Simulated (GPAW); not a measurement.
Crystal: InPd.

```
In Pd
1.0
     3.27188    0.00000    0.00000
     0.00000    3.27188    0.00000
     0.00000    0.00000    3.27188
In Pd
1 1
Direct
  0.00000 0.00000 0.00000
  0.50000 0.50000 0.50000
```

The cell comes from a database or a generator and needn't be the stable form of this composition.

- Program: GPAW 26.7.0
- Task: relaxation of cell and atoms
- Functional: revPBE
- Dispersion: D3(BJ)
- Potentials or basis: the program's PAW data sets (release 1.2.1) made for this functional
- Cutoff: 600 eV
- Basis: pw
- k mesh: 8 × 8 × 8
- Occupations: fermi-dirac, width 0.05 eV
- Spin: no spin polarisation

At the start: pressure -3.8 GPa; volume 17.51 Å³/atom.

Q: How do energy, volume and symmetry change on relaxing?

A: Over 9 steps the energy falls by 6.3 meV/atom and the volume is 16.99 Å³/atom (-3.0 %); space group Pm-3m (No. 221, to 0.05 Å).

Step by step:
```csv
step,energy change (eV),largest force (eV/Å),pressure (GPa),volume (Å³)
1,0.0000,0.0000,-3.85,35.03
2,-0.0047,0.0000,-3.10,34.81
3,-0.0105,0.0000,-1.67,34.41
4,-0.0125,0.0000,0.23,33.93
5,-0.0125,0.0000,0.22,33.94
6,-0.0125,0.0000,0.19,33.94
7,-0.0125,0.0000,0.16,33.95
8,-0.0126,0.0000,0.11,33.96
9,-0.0126,0.0000,0.06,33.97
```

Final structure:
```
In Pd
1.0
     3.23877    0.00000    0.00000
     0.00000    3.23877    0.00000
     0.00000    0.00000    3.23877
In Pd
1 1
Direct
  0.00000 0.00000 0.00000
  0.50000 0.50000 0.50000
```

Caveat: the real-space grid changes only in steps as the cell moves; pairwise dispersion overbinds metals, which lowers pressure and volume.

Timing: the revPBE+D3(BJ) cell relaxation behind this (2 atoms in its input) took 2.2 min of wall time on one thread of Intel Xeon Platinum 8375C (Ice Lake). The host was shared, so the time is rough.
